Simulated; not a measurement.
Crystal: EuCo2P2.

```
CELL_PARAMETERS angstrom
-1.89076 1.89076 5.43496
1.89076 -1.89076 5.43496
1.89076 1.89076 -5.43496
ATOMIC_POSITIONS crystal
Eu 0.00000 0.00000 0.00000
Co 0.25000 0.75000 0.50000
Co 0.75000 0.25000 0.50000
P 0.35210 0.35210 0.00000
P 0.64790 0.64790 0.00000
```

The cell is a database's computed one.

```yaml
Program: an electronic-structure code
Task: relaxation of cell and atoms
Functional: LDA
Potentials_or_basis: built-in PAW
Cutoff: "420 eV (not typed: the program's choice for these potentials)"
k_mesh: 10 × 10 × 10
Occupations: fermi-dirac, width 0.05 eV
Spin: collinear spin, ferromagnetic start
Starting_moments: "[7.0, 2.0, 2.0, 0.0, 0.0] μB"
```

At the start: volume 15.54 Å³/atom.

Question: Where does the relaxation end?

Answer: It ends after 11 steps and the volume is 13.60 Å³/atom (-12.5 %); space group I4/mmm (No. 139, to 0.05 Å); moment 7.74 μB per cell.

Step by step:
```tsv
step	energy change (eV)	largest force (eV/Å)	volume (Å³)
1	0.0000	0.1849	77.72
2	-0.2235	0.0443	70.33
3	-0.2251	0.0038	69.96
4	-0.2288	0.1116	69.22
5	-0.2392	0.4554	67.34
6	-0.2546	0.1465	67.67
7	-0.2567	0.0168	67.94
8	-0.2567	0.0006	68.07
9	-0.2526	0.0007	68.07
10	-0.2527	0.0001	68.00
11	-0.2527	0.0001	68.00
```

Final structure:
```
Eu Co P
1.0
    -1.88132    1.88132    4.80325
     1.88132   -1.88132    4.80325
     1.88132    1.88132   -4.80325
Eu Co P
1 2 2
Direct
  0.00000 0.00000 0.00000
  0.25000 0.75000 0.50000
  0.75000 0.25000 0.50000
  0.36789 0.36789 0.00000
  0.63211 0.63211 0.00000
```

Caveat: the plane-wave basis is chosen anew once the cell has moved, so the energies of steps on either side of that aren't comparable; without U or exact exchange the f levels are misplaced, which can close gaps and shift moments and volumes; the PAW data sets come from PBE, with cores solved anew for the run's functional, which leaves a small shift of forces and pressure.

Run time: the LDA cell relaxation behind this (5 atoms in its input) took 80 s (wall time) on 2 threads of AMD EPYC 9R45 (Zen 5), with a peak memory of 1 GiB. The command was `dft run input.yaml --threads 2 --pin off --max-ram 5632MiB --backend cpu --events-out ev --progress --plain --runs-dir out`. The host was shared, and the program was a development build.
